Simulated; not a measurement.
Crystal: MoSe2.

```xyz
3
Lattice="1.6601 0.9584 6.8598 -1.6601 0.9584 6.8598 0.0000 -1.9169 6.8598" Properties=species:S:1:pos:R:3 pbc="T T T"
Mo    0.0000    0.0000   13.7215
Se    0.0000    0.0000    5.2079
Se    0.0000    0.0000    8.5167
```

Measurements of this composition are mostly on another form, of space group No. 194.

- Program: an electronic-structure code
- Task: single point
- Functional: PBE
- Potentials or basis: all-electron LAPW, scalar-relativistic
- Cutoff: 285 eV (chosen from the basis error)
- Basis error allowed: 0.001 eV/atom
- k mesh: 9 × 9 × 9
- Occupations: fermi-dirac, width 0.05 eV
- Spin: no spin polarisation

On this cell: pressure 1.4 GPa; largest force 0.219 eV/Å; band gap on the k mesh 1.18 eV, indirect (least direct gap 1.43 eV).

The same run follows on a disturbed copy (atoms moved at random, drawn with an rms of 0.05 Å):

```xyz
3
Lattice="1.6601 0.9584 6.8598 -1.6601 0.9584 6.8598 0.0000 -1.9169 6.8598" Properties=species:S:1:pos:R:3 pbc="T T T"
Mo   -0.0230   -0.0062   13.6788
Se    0.0208    0.0370    5.2205
Se    0.0226    0.0151    8.5040
```

Task: What does the disturbed cell give?

Result: The energy moves by +20.8 meV/atom; pressure 2.6 GPa; largest force 1.552 eV/Å; band gap on the k mesh 1.10 eV, indirect (least direct gap 1.41 eV).

Forces in eV/Å, atoms in the order of the input:
```
Mo   0.784  0.594  1.201
Se  -0.413 -0.419 -1.087
Se  -0.371 -0.175 -0.114
```

Stress tensor (GPa, compression positive):
```
 1.09 -0.82  0.08
-0.82  2.38  0.90
 0.08  0.90  4.41
```

Caveats: an odd mesh through Γ misses points on the zone boundary, where band edges often lie.

The runs don't all hold the same shells in valence.

Run times: of two timed runs behind this (PBE single point; inputs of 3 atoms), the shorter needed 42 s of wall time and the longer 3.2 min, on 2 threads of Intel Xeon 6975P-C (Granite Rapids). Launch command: `dft run input.yaml --threads 2 --pin off --max-ram 6144MiB --backend cpu --events-out ev --progress --plain --runs-dir out`. The hosts were shared, so the times are rough. The program was a development build.
